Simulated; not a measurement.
Runs of the program on TiBr2. The structure is trigonal, space group P-3m1 (No. 164). Conventional cell: a = 3.629 Å, b = 3.629 Å, c = 6.492 Å, α = 90.00°, β = 90.00°, γ = 120.00°. Br (site symmetry 3m) is surrounded by 3 Ti at 2.65 Å. Ti (site symmetry -3m) is surrounded by 6 Br at 2.65 Å.

```tsv
level	U	hubbard projectors	double counting	gap on the mesh (eV)	pressure (GPa)	largest force (eV/Å)
PBEsol+U	Ti d U = 2 eV	ortho-atomic (the default)	fll (the default)	none	-2.8	0.30
PBEsol+U	Ti d U = 3 eV	ortho-atomic (the default)	fll (the default)	none	-1.5	0.28
PBEsol+U	Ti d U = 4 eV	ortho-atomic (the default)	fll (the default)	none	(b)	0.20
PBEsol+U	Ti d U = 1 eV	ortho-atomic (the default)	fll (the default)	none	-3.5	0.28
PBEsol	-	-	-	none	-4.1	(a)
PBEsol+U	Ti d U = 6 eV	ortho-atomic (the default)	fll (the default)	none	1.7	0.02
PBEsol+U	Ti d U = 5 eV	ortho-atomic (the default)	fll (the default)	none	0.7	0.11
PBEsol+U	Ti d U = 8 eV	ortho-atomic (the default)	fll (the default)	none	3.6	0.16
```

Alike in all rows: task band structure; potentials or basis built-in PAW; no spin polarisation; cell as given; k mesh 8 × 8 × 4; cutoff (eV) 420; smearing fermi-dirac 0.05 eV.

Problem. Estimate the missing entries.

Solution. (a) 0.33; (b) -0.4.

Caveats: the cell's inner coordinates are idealised or old, which leaves forces on the atoms; this functional lacks dispersion, which binds the layers, so the pressure and a relaxed spacing across them are unreliable; the PAW data sets come from PBE, with cores solved anew for the run's functional, which leaves a small shift of forces and pressure; U without spin polarisation on a metal has little footing (some runs); semilocal functionals often make such compounds metallic where correlation or magnetic order opens a gap, which also shifts bond lengths (some runs).

A k mesh can miss the band edges, and the runs leave out spin-orbit coupling on Br.

A gap of «none» marks a metal or a gap under the smearing width.

Wall-clock times with 3 atoms in the input: PBEsol band structure, 3.2 s; PBEsol+U band structure (7 runs), 3.6 to 4.9 s each. They ran on 2 threads of Intel Xeon Platinum 8488C (Sapphire Rapids). Launch command: `dft run input.yaml --threads 2 --pin off --max-ram 5632MiB --backend cpu --events-out ev --progress --plain --runs-dir out`. This isn't a like-for-like benchmark. The hosts were shared, and the program was a development build.
